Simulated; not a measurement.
# NbCl4: the cost of one run

Program: an electronic-structure code. Level of theory: reference: DFT r2SCAN, plane waves, PAW, scalar-relativistic, no spin polarisation. These are calculated values, not measurements.

**1. The system as given**

The structure is monoclinic, space group C2/m (No. 12). Conventional cell: a = 11.920 Å, b = 6.879 Å, c = 8.207 Å, α = 90.00°, β = 131.56°, γ = 90.00°. Cl (site symmetry m) has 2 Nb at 2.43 Å as nearest neighbours. Cl (site symmetry 1) is surrounded by 1 Nb at 2.31 Å. Cl (site symmetry m) has 2 Nb at 2.44 Å as nearest neighbours. Nb (site symmetry 2) has 6 Cl at 2.31 to 2.44 Å as nearest neighbours.

As a file:

```cif
data_structure
_symmetry_space_group_name_H-M 'P 1'
_symmetry_Int_Tables_number 1
_cell_length_a 6.8790
_cell_length_b 6.8814
_cell_length_c 7.0575
_cell_angle_alpha 107.873
_cell_angle_beta 60.833
_cell_angle_gamma 119.989
_cell_volume 251.78
loop_
_atom_site_label
_atom_site_type_symbol
_atom_site_fract_x
_atom_site_fract_y
_atom_site_fract_z
_atom_site_occupancy
Cl1 Cl 0.66734 0.19182 0.85714 1
Cl2 Cl 0.33266 0.80818 0.14286 1
Cl3 Cl 0.26673 0.74410 0.69806 1
Cl4 Cl 0.22069 0.25590 0.30194 1
Cl5 Cl 0.73327 0.25590 0.30194 1
Cl6 Cl 0.77931 0.74410 0.69806 1
Cl7 Cl 0.21320 0.24133 0.81493 1
Cl8 Cl 0.78680 0.75867 0.18507 1
Nb1 Nb 0.22198 0.00000 0.00000 1
Nb2 Nb 0.77802 0.00000 0.00000 1
```

**2. The reference run**

input.yaml reads:

```yaml
crystal:
  lattice:
    - [0.0, 6.879013, 0.0]
    - [3.953905, -3.439507, 4.459835]
    - [4.25292, 3.439507, -4.459835]
  atoms:
    - { symbol: Cl, position: [0.66734, 0.19182, 0.85714] }
    - { symbol: Cl, position: [0.33266, 0.80818, 0.14286] }
    - { symbol: Cl, position: [0.26673, 0.7441, 0.69806] }
    - { symbol: Cl, position: [0.22069, 0.2559, 0.30194] }
    - { symbol: Cl, position: [0.73327, 0.2559, 0.30194] }
    - { symbol: Cl, position: [0.77931, 0.7441, 0.69806] }
    - { symbol: Cl, position: [0.2132, 0.24133, 0.81493] }
    - { symbol: Cl, position: [0.7868, 0.75867, 0.18507] }
    - { symbol: Nb, position: [0.22198, 0.0, 0.0] }
    - { symbol: Nb, position: [0.77802, 0.0, 0.0] }
  symmetry: { tolerance: 0.0003 }
kpoints:
  mp_grid: { grid: [4, 4, 4], shift: [0, 0, 0] }
magnetization:
  spin_polarized: false
scf:
  occupations: { method: methfessel_paxton, width: 0.0188 }
hamiltonian:
  pseudopotentials: { kind: paw }
  xc: r2scan
basis:
  ecutwfc: 500
output:
  forces: true
  stress: true
  eigenvalues: true
  write_density: true
  write_potential: true
  elf: true
  volumetric_format: npy
```

Started as:

```
$ dft run input.yaml --threads 1 --pin off --max-ram 2560MiB --backend cpu --events-out ev --progress --plain --runs-dir out
```

Q: Estimate wall time and peak memory on 1 thread of Intel Xeon 6975P-C (Granite Rapids), shared host.

About 22 s, with a peak of 1.3 GiB.
